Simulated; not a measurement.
Molecular dynamics on a 1×2×2 supercell (20 atoms) of AgNbO3 (Pm-3m), relaxed with r2SCAN. Forces come from r2SCAN: a Nosé-Hoover thermostat at fixed volume, 300 K, steps of 1 fs. Spin polarisation is off, nuclei are classical, and the run is far too short for thermal averages.

```yaml
crystal:
  lattice:
    - [3.9614601412, 0.0, 0.0]
    - [0.0, 7.9229202823, 0.0]
    - [0.0, 0.0, 7.9229202823]
  atoms:
    - { symbol: Nb, position: [0.0, 0.0, 0.0] }
    - { symbol: Ag, position: [0.5, 0.25, 0.25] }
    - { symbol: O, position: [0.5, 0.0, 0.0] }
    - { symbol: O, position: [0.0, 0.25, 0.0] }
    - { symbol: O, position: [0.0, 0.0, 0.25] }
    - { symbol: Nb, position: [0.0, 0.0, 0.5] }
    - { symbol: Ag, position: [0.5, 0.25, 0.75] }
    - { symbol: O, position: [0.5, 0.0, 0.5] }
    - { symbol: O, position: [0.0, 0.25, 0.5] }
    - { symbol: O, position: [0.0, 0.0, 0.75] }
    - { symbol: Nb, position: [0.0, 0.5, 0.0] }
    - { symbol: Ag, position: [0.5, 0.75, 0.25] }
    - { symbol: O, position: [0.5, 0.5, 0.0] }
    - { symbol: O, position: [0.0, 0.75, 0.0] }
    - { symbol: O, position: [0.0, 0.5, 0.25] }
    - { symbol: Nb, position: [0.0, 0.5, 0.5] }
    - { symbol: Ag, position: [0.5, 0.75, 0.75] }
    - { symbol: O, position: [0.5, 0.5, 0.5] }
    - { symbol: O, position: [0.0, 0.75, 0.5] }
    - { symbol: O, position: [0.0, 0.5, 0.75] }
kpoints:
  mp_grid: { grid: [4, 2, 2] }
hamiltonian:
  xc: r2scan
scf:
  occupations: { method: fermi_dirac, width: 0.026 }
md:
  ensemble: nvt_nose_hoover
  temperature: 300
  timestep: 1.0
  n_steps: 30
  initial_velocities: maxwell_boltzmann
  seed: 5954
```

Command: `dft run input.yaml --threads 4 --pin off --max-ram 4608MiB --backend cpu --events-out ev --progress --plain --runs-dir out`. It ended after 7.6 min on 4 threads of Arm Neoverse N1 (shared host); peak host memory 1.6 GiB.

| step | t (fs) | T (K) | free energy F from step 0 (meV/atom) | kinetic energy (meV/atom) | largest force (eV/Å) |
| --- | --- | --- | --- | --- | --- |
| 0 | 0 | 300 | 0.0 | 36.8 | 0.00 |
| 1 | 1 | 299 | 0.1 | 36.8 | 0.16 |
| 2 | 2 | 297 | 0.3 | 36.5 | 0.31 |
| 3 | 3 | 294 | 0.7 | 36.1 | 0.46 |
| 4 | 4 | 290 | 1.3 | 35.6 | 0.60 |
| 5 | 5 | 284 | 1.9 | 34.9 | 0.73 |
| 6 | 6 | 278 | 2.7 | 34.1 | 0.84 |
| 7 | 7 | 271 | 3.5 | 33.3 | 0.95 |
| 8 | 8 | 264 | 4.4 | 32.5 | 1.03 |
| 9 | 9 | 257 | 5.2 | 31.6 | 1.10 |
| 10 | 10 | 251 | 6.1 | 30.8 | 1.15 |
| 11 | 11 | 244 | 6.9 | 30.0 | 1.18 |
| 12 | 12 | 238 | 7.6 | 29.2 | 1.18 |
| 13 | 13 | 233 | 8.3 | 28.6 | 1.17 |
| 14 | 14 | 228 | 8.9 | 28.0 | 1.14 |
| 15 | 15 | 224 | 9.4 | 27.5 | 1.19 |
| 16 | 16 | 221 | 9.7 | 27.2 | 1.23 |
| 17 | 17 | 219 | 10.0 | 26.9 | 1.26 |
| 18 | 18 | 218 | 10.1 | 26.8 | 1.28 |
| 19 | 19 | 218 | 10.2 | 26.8 | 1.28 |
| 20 | 20 | 219 | 10.1 | 26.8 | 1.27 |
| 21 | 21 | 220 | 10.0 | 27.0 | 1.24 |
| 22 | 22 | 222 | 9.8 | 27.2 | 1.20 |
| 23 | 23 | 224 | 9.5 | 27.5 | 1.15 |
| 24 | 24 | 227 | 9.2 | 27.8 | 1.08 |
| 25 | 25 | 230 | 8.9 | 28.2 | 1.00 |

The temperature starts at 300 K, is lowest at step 19 (218 K, 19 fs) and ends at 230 K. The thermostat hasn't had time to restore it. The job's limit cut the run after 25 of 30 steps.

Positions (Å) and forces (eV/Å) at step 25:
```
Nb   0.014   0.013  -0.008     0.196   0.670   0.484
Ag   1.913   1.977   1.871     0.109  -0.060   0.205
O    1.917  -0.007   0.067    -0.096  -0.212  -0.233
O   -0.052   1.956  -0.103    -0.015   0.016   0.276
O   -0.196   0.020   1.970     0.310  -0.316   0.226
Nb  -0.017   0.001   3.992     0.188   0.200  -0.671
Ag   1.984   1.996   5.972     0.025  -0.007  -0.042
O    1.882  -0.049   4.057     0.308  -0.232  -0.386
O   -0.023   1.935   3.978    -0.259   0.431  -0.209
O   -0.024   0.016   5.915    -0.510  -0.148   0.845
Nb   0.050   3.993   0.018     0.087  -0.324   0.059
Ag   1.984   5.880   1.969     0.069   0.147   0.109
O    1.957   3.836   0.081     0.309   0.227  -0.202
O    0.008   5.941  -0.084    -0.275  -0.285  -0.165
O    0.082   4.075   1.959    -0.561  -0.195   0.440
Nb   0.056   3.953   3.991     0.210   0.052   0.115
Ag   2.028   6.005   5.962    -0.048  -0.078  -0.066
O    1.967   3.869   3.889    -0.043  -0.038   0.098
O   -0.076   5.884   4.065    -0.053   0.061  -0.236
O   -0.029   3.926   5.968     0.049   0.092  -0.648
```
